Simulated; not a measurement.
The system is InOF.

```
In F O
1.0
     0.00000    4.17800    5.09300
     3.51950    0.00000    5.09300
     3.51950    4.17800    0.00000
In F O
4 4 4
Direct
  0.29920 0.70080 0.29920
  0.70080 0.29920 0.70080
  0.95080 0.54920 0.95080
  0.54920 0.95080 0.54920
  0.12500 0.62500 0.12500
  0.12500 0.12500 0.62500
  0.12500 0.12500 0.12500
  0.62500 0.12500 0.12500
  0.36320 0.36320 0.63680
  0.63680 0.63680 0.36320
  0.88680 0.88680 0.61320
  0.61320 0.61320 0.88680
```

* Program: an electronic-structure code
* Task: single point
* Functional: PBE
* Potentials or basis: built-in PAW
* Cutoff: 420 eV (not typed: the program's choice for these potentials)
* k mesh: 6 × 6 × 6
* Occupations: fermi-dirac, width 0.05 eV
* Spin: no spin polarisation

On this cell: pressure 8.1 GPa; largest force 0.133 eV/Å; band gap on the k mesh 1.63 eV, direct.

The same run follows on a disturbed copy (atoms moved at random, drawn with an rms of 0.05 Å):

```
CELL_PARAMETERS angstrom
0.00000 4.17800 5.09300
3.51950 0.00000 5.09300
3.51950 4.17800 0.00000
ATOMIC_POSITIONS crystal
In 0.29715 0.69763 0.29395
In 0.70431 0.29711 0.69420
In 0.95344 0.55163 0.94888
In 0.55949 0.94973 0.54718
F 0.12735 0.61869 0.13376
F 0.12175 0.12096 0.63089
F 0.12210 0.12951 0.12802
F 0.63942 0.10826 0.12539
O 0.36175 0.35674 0.64139
O 0.63251 0.64142 0.36605
O 0.88659 0.89220 0.60598
O 0.60597 0.62157 0.89348
```

Problem. What changes?

Solution. The energy moves by +12.6 meV/atom; pressure 8.5 GPa; largest force 1.210 eV/Å; band gap on the k mesh 1.60 eV, direct.

Forces in eV/Å, atoms in the order of the input:
```
In   0.590  0.842  0.638
In   0.661 -0.016  0.420
In   0.326 -0.210 -0.499
In  -0.029 -0.420 -1.129
F   -0.355 -0.361 -0.416
F   -0.049  0.248  0.264
F    0.047  0.044 -0.087
F   -0.132 -0.516  0.431
O    0.225 -0.260  0.583
O   -0.209  0.060 -0.141
O   -0.256  0.603 -0.156
O   -0.819 -0.012  0.093
```

Stress tensor (GPa, compression positive):
```
8.56 0.50 0.20
0.50 8.46 0.78
0.20 0.78 8.52
```

Caveats: spin-orbit coupling is left out, which moves the levels of the heavy elements.

Run times: of two timed runs behind this (PBE single point; inputs of 12 atoms), the shorter needed 5.1 s of wall time and the longer 35 s, on 4 threads of Arm Neoverse V2. Launch command: `dft run input.yaml --threads 4 --pin off --max-ram 11264MiB --backend cpu --events-out ev --progress --plain --runs-dir out`. The hosts were shared, and the program was a development build.
